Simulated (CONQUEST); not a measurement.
The system is CdO (Monteponite).

```
Cd O
1.0
     3.32269    0.00000    0.00000
     0.00000    3.32269    0.00000
     0.00000    0.00000    4.69900
Cd O
2 2
Direct
  0.00000 0.00000 0.00000
  0.50000 0.50000 0.50000
  0.00000 0.00000 0.50000
  0.50000 0.50000 0.00000
```

Base run:

```yaml
Program: CONQUEST 1.3
Functional: PBE
Potentials_or_basis: PseudoDojo NC PBE, DZP, grid cutoff 150 Ha
k_mesh: 8 × 8 × 6
Occupations: fermi-dirac, width 0.05 eV
Spin: no spin polarisation
```

Its results: band gap on the k mesh none (metal or under the smearing width); pressure 8.2 GPa.

Task: The run is repeated on the same cell with these changes: potentials or basis from PseudoDojo NC PBE, DZP, grid cutoff 150 Ha to PseudoDojo NC PBE, SZP, grid cutoff 150 Ha. What comes out?

Result: Band gap on the k mesh none (metal or under the smearing width); pressure 13.7 GPa.

Caveats: the basis of atomic orbitals isn't converged, which shifts pressures, moduli and gaps; the run breaks the cell's symmetry a little; the box holds several primitive cells, so bands are folded and the points are those of the box's own zone (some runs); the atomic basis is small (some runs).

Time and hardware: of two timed runs behind this (PBE single point), the shorter took 44 s of wall time and the longer 59 s, on one thread of AMD EPYC 7B13 (Zen 3) or Intel Xeon 6975P-C (Granite Rapids). Launch command: `Conquest`. The hosts were shared with other jobs.
